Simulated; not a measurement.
The cell is Cu2Se (started from an entry of an open crystallographic database); cell and atoms were relaxed with r2SCAN. It is cubic, F-43m (No. 216); a = 5.739 Å in the conventional setting, 15.75 Å³ an atom. Cu has 4 Cu at 2.49 Å and 4 Se at 2.49 Å; Cu has 4 Cu at 2.49 Å and 6 Se at 2.87 Å; Se has 10 Cu at 2.49–2.87 Å.

The questions ask for values computed with an electronic-structure code on this geometry. The values are computed, non-magnetic, and not measurements.

Given (8×8×8 mesh): r2SCAN gives no gap: the lowest nominally empty band dips 0.16 eV below the top of the last filled one (its bottom at Γ, the top at K–Γ (0.60 of the way from K)), so the cell is a metal or semimetal at this level.

Q: What does LDA give for the gap (8×8×8 mesh)?

A: With LDA the bands overlap by 0.16 eV (counted from 1, band 27 peaks at K–Γ (0.60 of the way from K) and band 28 bottoms out at Γ): no gap.

Q: What does PBE give for the gap (8×8×8 mesh)?

A: PBE gives no gap: the lowest nominally empty band dips 0.17 eV below the top of the last filled one (its bottom at Γ, the top at K–Γ (0.60 of the way from K)), so the cell is a metal or semimetal at this level.

Q: What does PBE+SOC give for the gap (8×8×8 mesh)?

A: With PBE+SOC the bands overlap by 0.12 eV (counted from 1, band 54 peaks at K–Γ (0.60 of the way from K) and band 55 bottoms out at Γ): no gap. Spin-orbit coupling itself accounts for +0.04 eV.

Q: What do these levels agree on?

A: No level opens a gap, but no hybrid is among them, and semilocal functionals can close a real gap.

Only the levels marked +SOC include spin-orbit coupling.

Where an edge lies off the special points, it is a point of the mesh or the k point where a search put PBE's edge or least direct gap, reused for the other functionals, whose own edges may lie a little apart.

Time and hardware: 6 timed runs behind this (inputs of 3 atoms) took 2.9 to 25 s of wall time each (median 7.7 s), on 2 threads of Arm Neoverse V1. Of these: LDA single point, 2.9 s; PBE band structure, 4.8 s; r2SCAN single point, 7.2 s; PBE relaxation, 8.3 s; r2SCAN relaxation, 25 s. Launch command: `dft run input.yaml --threads 2 --pin off --max-ram 2211MiB --backend cpu --events-out ev --progress --plain --runs-dir out`. This isn't a like-for-like benchmark. The hosts were shared, and the program was a development build.
